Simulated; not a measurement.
Crystal: ZnAg.

```xyz
2
Lattice="3.1560 0.0000 0.0000 0.0000 3.1560 0.0000 0.0000 0.0000 3.1560" Properties=species:S:1:pos:R:3 pbc="T T T"
Ag    0.0000    0.0000    0.0000
Zn    1.5780    1.5780    1.5780
```

Base run:

* Program: an electronic-structure code
* Functional: RPBE
* Potentials or basis: all-electron LAPW, scalar-relativistic
* Cutoff: 261 eV (chosen from the basis error)
* Basis error allowed: 0.001 eV/atom
* k mesh: 8 × 8 × 8
* Occupations: gaussian, width 0.05 eV
* Spin: no spin polarisation

Its results: band gap on the k mesh none (metal or under the smearing width); pressure 6.6 GPa.

Task: The run is repeated on the same cell with these changes: functional from RPBE to PBE; occupations from gaussian, width 0.05 eV to gaussian, width 0.02 eV. What comes out?

Result: Band gap on the k mesh none (metal or under the smearing width); pressure 2.8 GPa.

Wall time of the runs with 2 atoms in the input: PBE single point, 7.8 s; RPBE single point, 7.8 s. They ran on one thread of Arm Neoverse V2. Each time covers all that its run computed. The hosts were shared, so the times are rough. The program was a development build.
